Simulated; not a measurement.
Debugging an SCF with some post-processing of EuCd, space group Pm-3m (the Python package of the program (0.2.0)).

`eucd.cif`
```cif
data_EuCd
_cell_length_a 3.916854
_cell_length_b 3.916854
_cell_length_c 3.916854
_cell_angle_alpha 90.00000
_cell_angle_beta 90.00000
_cell_angle_gamma 90.00000
_symmetry_space_group_name_H-M 'P 1'
_symmetry_Int_Tables_number 1
loop_
_symmetry_equiv_pos_as_xyz
'x, y, z'
loop_
_atom_site_label
_atom_site_type_symbol
_atom_site_fract_x
_atom_site_fract_y
_atom_site_fract_z
Eu1 Eu    0.500000    0.500000    0.500000
Cd2 Cd    0.000000    0.000000    0.000000
```

Script `survey_eucd.py`:
```python
"""Bonding analysis of EuCd."""

from pathlib import Path

import dft as az
from ase.io import read
import numpy as np
import pandas as pd
from pymatgen.core import Structure
from scipy.ndimage import map_coordinates


def main() -> None:
    atoms = read("eucd.cif")
    xtal = az.Crystal.from_ase(atoms).moments(Eu=4.9)

    calc = (
        xtal.calculation()
        .functional("r2scan")
        .pseudopotentials("paw")
        .basis(500)
        .kpoints(mesh=(7, 7, 7))  # the mesh must be finer for metals
        .occupations("fermi_dirac", width=0.05)  # fractional filling near the Fermi level
        .spin("collinear")  # spin-polarised run
        .scf(conv_thr=100)
        .compute(density=True, bader_charges=True, potential_components=True, density_of_states={"energy_step": 0.1, "method": "smearing", "broadening_width": 0.15, "projected": True})
        .cutoff_correction(900)
    )
    def show(event):
        row = event["data"]
        if event["event"] == "scf_iter" and row.get("harris_foulkes_ev") is not None:
            print(f"  iteration {row['iter']:3d}  Harris-Foulkes {row['harris_foulkes_ev']:.5f} eV  residual {row['dr2_ev']:.2e}")


    done = calc.session().plan().execute(on_event=show)
    rep = done.report

    print("%-22s %14.5f eV" % ("F = E - TS", rep["free_energy_ev"]))
    print("%-22s %14.5f eV" % ("E", rep["internal_energy_ev"]))
    print("%-22s %14.5f eV" % ("Harris-Foulkes", rep["harris_foulkes_ev"]))
    print("%-22s %14.5f eV" % ("Fermi level", rep["fermi_energy_ev"]))

    final = Structure(done.lattice.cell_ang, [s.symbol for s in done.lattice.sites], [s.position_frac for s in done.lattice.sites])
    # the grid holds the pseudo-density, which differs from the true one inside the cores
    rho = done.density()
    total = sum(channel.density_e_per_ang3 for channel in rho.channels[:2])
    grid_cell = np.asarray(rho.fft_grid_basis) @ done.lattice.cell_ang
    partner = min(final.get_neighbors(final[0], 5.0), key=lambda n: n.nn_distance)
    line = np.linspace(final[0].coords, partner.coords, 13)
    points = (line @ np.linalg.inv(grid_cell)) * rho.dims
    values = map_coordinates(total, points.T, order=3, mode="grid-wrap")
    print(f"from {final[0].specie} to {partner.specie}, {partner.nn_distance:.3f} A")
    for t, value in zip(np.linspace(0, partner.nn_distance, 13), values):
        print(f"{t:7.3f} A  {value:9.4f} e/A^3")

    print("site moments (muB):", [round(m, 2) for m in rep["site_moments_mub"]])
    print("electrons up, down:", [round(n, 3) for n in rep["spin_occupation_sums"]])

    # estimate of what a larger basis would gain, without a second SCF
    estimate = rep.get("cutoff_correction")
    if estimate:
        print("towards {} eV the energy would change by {:.2f} meV/atom".format(estimate["reference_ecutwfc_ev"], 1000 * estimate["energy_ev"] / len(done.lattice.sites)))

    basins = done.bader_charges()
    frame = pd.DataFrame([(a.symbol, a.partial_charge_e, a.basin.volume_ang3) for a in basins.atoms], columns=["atom", "charge (e)", "volume (A^3)"])
    print(frame.round(3).to_string())
    print("sum of charges", round(frame["charge (e)"].sum(), 4), " sum of volumes", round(frame["volume (A^3)"].sum(), 3))

    folder = Path(done.write_results("parts"))
    text = (folder / "v_comp_z.tsv").read_text().splitlines()
    rows = np.array([line.split() for line in text if not line.startswith("#")], dtype=float)
    print(text[0])
    print(np.array2string(rows[:: max(len(rows) // 12, 1)], precision=3, suppress_small=True))

    # first and second moments of the projected d states
    dos = done.density_of_states()
    energy = np.asarray(dos.energies_ev) - dos.fermi_ev
    window = (energy > -12) & (energy < 4)
    for index, site in enumerate(done.projected_density_of_states().sites):
        for shell in site.shells:
            if shell.l == 2:
                g = sum(np.sum(part.g_bin_mean_per_ev, axis=0) for part in shell.curves)[window]
                if g.sum() > 1e-6:
                    centre = (g * energy[window]).sum() / g.sum()
                    width = np.sqrt((g * (energy[window] - centre) ** 2).sum() / g.sum())
                    print(f"site {index} {site.species} {shell.label}: centre {centre:.3f} eV, rms width {width:.3f} eV")


if __name__ == "__main__":
    main()
```

```console
$ python survey_eucd.py
Traceback (most recent call last):
  File "survey_eucd.py", line 90, in <module>
    main()
    ~~~~^^
  File "survey_eucd.py", line 25, in main
    .scf(conv_thr=100)
     ~~~^^^^^^^^^^^^^^
TypeError: ScfStep.scf() got an unexpected keyword argument 'conv_thr'
```

Why does it end like this?

The fault: the step has no keyword conv_thr; its name for that setting is tolerance, and without it the default holds. The change:

```diff
--- before
+++ after
@@ -24,3 +24,2 @@
         .spin("collinear")  # spin-polarised run
-        .scf(conv_thr=100)
         .compute(density=True, bader_charges=True, potential_components=True, density_of_states={"energy_step": 0.1, "method": "smearing", "broadening_width": 0.15, "projected": True})
```

The mended script runs so:

```console
$ python survey_eucd.py
DeckWarning: where an SCF of this run starts from atoms to list the orders of its open shells, Eu (site 0, from 0) starts with 6.32 μB on its 4f shell, in the place of the 4.90 μB that the deck gives [...]
  iteration   1  Harris-Foulkes -17048.21081 eV  residual 1.00e+00
  iteration   2  Harris-Foulkes -17048.42997 eV  residual 3.63e-01
  iteration   3  Harris-Foulkes -17048.67569 eV  residual 1.69e-01
  iteration   4  Harris-Foulkes -17048.96831 eV  residual 6.26e-02
  iteration   5  Harris-Foulkes -17049.02963 eV  residual 5.33e-02
  iteration   6  Harris-Foulkes -17049.11557 eV  residual 2.72e-02
  iteration   7  Harris-Foulkes -17049.12853 eV  residual 4.14e-03
  iteration   8  Harris-Foulkes -17049.12725 eV  residual 2.35e-03
  iteration   9  Harris-Foulkes -17049.12661 eV  residual 5.66e-04
  iteration  10  Harris-Foulkes -17049.12743 eV  residual 2.32e-04
  iteration  11  Harris-Foulkes -17049.12790 eV  residual 2.25e-05
  iteration  12  Harris-Foulkes -17049.12795 eV  residual 2.16e-06
  iteration  13  Harris-Foulkes -17049.12796 eV  residual 1.16e-06
  iteration  14  Harris-Foulkes -17049.12796 eV  residual 8.13e-08
  iteration  15  Harris-Foulkes -17049.12796 eV  residual 6.57e-08
  iteration  16  Harris-Foulkes -17049.12796 eV  residual 8.96e-09
  iteration  17  Harris-Foulkes -17049.12796 eV  residual 1.17e-07
  iteration  18  Harris-Foulkes -17049.12796 eV  residual 3.93e-09
  iteration  19  Harris-Foulkes -17049.12796 eV  residual 6.64e-09
F = E - TS               -17049.12796 eV
E                        -17049.10916 eV
Harris-Foulkes           -17049.12796 eV
Fermi level                  11.54332 eV
from Eu to Cd, 3.392 A
  0.000 A    15.4431 e/A^3
  0.283 A    11.1100 e/A^3
  0.565 A     4.8303 e/A^3
  0.848 A     1.5558 e/A^3
  1.131 A     0.4077 e/A^3
  1.413 A     0.1383 e/A^3
  1.696 A     0.1074 e/A^3
  1.979 A     0.1535 e/A^3
  2.261 A     0.3387 e/A^3
  2.544 A     1.3849 e/A^3
  2.827 A     6.9065 e/A^3
  3.109 A    18.9401 e/A^3
  3.392 A    26.4903 e/A^3
site moments (muB): [6.93, 0.06]
electrons up, down: [22.14, 14.86]
towards 900.0 eV the energy would change by -4.30 meV/atom
  atom  charge (e)  volume (A^3)
0   Eu        1.12        23.902
1   Cd       -1.12        36.189
sum of charges 0.0  sum of volumes 60.091
# z_ang	v_loc[eV]	v_h[eV]	v_xc_up[eV]	v_xc_dn[eV]
[[  0.    -11.252  18.647 -11.821 -11.463]
 [  0.261  -6.466  14.216 -11.334 -11.124]
 [  0.522   4.125   4.398 -10.415 -10.118]
 [  0.783  13.843  -4.543  -9.434  -8.943]
 [  1.044  18.114  -8.992  -9.394  -8.933]
 [  1.306  15.468  -8.486 -10.18   -9.58 ]
 [  1.567   9.04   -4.734 -10.878 -10.323]
 [  1.828   3.702  -1.183 -11.349 -10.483]
 [  2.089   3.702  -1.183 -11.349 -10.483]
 [  2.35    9.04   -4.734 -10.878 -10.323]
 [  2.611  15.468  -8.486 -10.18   -9.58 ]
 [  2.872  18.114  -8.992  -9.394  -8.933]
 [  3.133  13.843  -4.543  -9.434  -8.943]
 [  3.395   4.125   4.398 -10.415 -10.118]
 [  3.656  -6.466  14.216 -11.334 -11.124]]
site 0 Eu 5D: centre 0.948 eV, rms width 2.322 eV
site 1 Cd 4D: centre -8.914 eV, rms width 0.839 eV
```
(Warnings from the package without file and line, shortened.)

Reading the output:
- Absolute energies stand on the zero of these potentials, so only differences at equal settings mean something.
- Open f shells: without a Hubbard U, without spin-orbit coupling; the state reached hangs on the start and needn't be the lowest.
- The mesh is modest for a metal, so energies can be off by several to tens of meV an atom and pressures by half a GPa or more; differences at equal mesh fare better.
- Only differences from the Fermi energy are physical; the zero of the scale is a convention.
- Projections exist only for the shells that the potentials hold, some of them semicore, and samples at single energies can miss narrow peaks.
- Bader volumes count only the part of each basin above a small density, so their sum can fall short of the cell.
- r2SCAN tends to overestimate the moments of itinerant magnets.
- Grid values close to the nuclei reflect the PAW or pseudopotential construction, not the all-electron fields.
- The structure comes from a database of computed cells and needn't be a stable or known phase.
- The computed bands are complete only to about 2.7 eV above the Fermi level; beyond that the density of states is undercounted.
- A band centre counts only the states inside the window taken.
- Run time: 51 s on 1 thread of Intel(R) Xeon(R) Platinum 8175M CPU @ 2.50GHz (Skylake/Cascade Lake), with other jobs on the host, peak memory 0.69 GiB.

(Lines on the test bed's own set-up are left out of the output.)
